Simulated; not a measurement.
## Equation of state of SiOs

```xyz
2
Lattice="2.9378 0.0000 0.0000 0.0000 2.9378 0.0000 0.0000 0.0000 2.9378" Properties=species:S:1:pos:R:3 pbc="T T T"
Si    1.4689    1.4689    1.4689
Os    0.0000    0.0000    0.0000
```

The cell is the one relaxed in the Materials Project (mp-10015), not relaxed further here; entries there can be hypothetical.

No spin–orbit coupling, which matters for the heavy atoms here.

Methods: DFT, PBEsol, all-electron LAPW, scalar-relativistic; DFT, PBEsol, PAW with the program's default frozen-core files, scalar-relativistic.

For LAPW: a Γ-centred 11×11×11 k mesh, Fermi–Dirac smearing of 0.03 eV, basis error target 0.5 meV/atom, no spin polarisation. PAW takes a cutoff of 420 eV at this cell (files made with PBE, cores remade for this functional). The runs share mesh, smearing and spin set-up. Plane-wave (PAW) pressures include the program's estimate of the Pulay term.

The cell above is scaled evenly, with fractional coordinates and shape held.

```csv
V/V(cell),V (Å³/atom),"P, LAPW (GPa)","P, PAW (GPa)","free energy over the lowest listed, PAW (meV/atom)"
0.9500,12.044,16.49,16.50,28.5
0.9750,12.361,7.01,7.00,5.5
1.0000,12.677,-1.23,-1.25,0.0
1.0250,12.994,-8.25,-8.29,9.6
1.0500,13.311,?,?,?
```

Fill in the row V/V(cell) = 1.0500.

P, LAPW (GPa) = -14.19, P, PAW (GPa) = -14.24, free energy over the lowest listed, PAW (meV/atom) = 32.1.

What do Birch–Murnaghan fits to the pressures give?

LAPW: V0 = 12.63 Å³/atom, B0 = 309 GPa, B0′ = 5.2; PAW: V0 = 12.63 Å³/atom, B0 = 309 GPa, B0′ = 5.2.

PAW's V0 lies -0.01 % from the all-electron value and its B0 0.3 %. Symmetry fixes shape and coordinates here, so this is the relaxed modulus.

Cost: 10 timed runs behind this (inputs of 2 atoms) needed 3 to 25 s of wall time each (median 15 s), on one thread of Arm Neoverse V1. Launch command: `dft run input.yaml --threads 1 --pin off --max-ram 2048MiB --backend cpu --events-out ev --progress --plain --runs-dir out`. The hosts were shared, so the times are rough. The program was a development build.
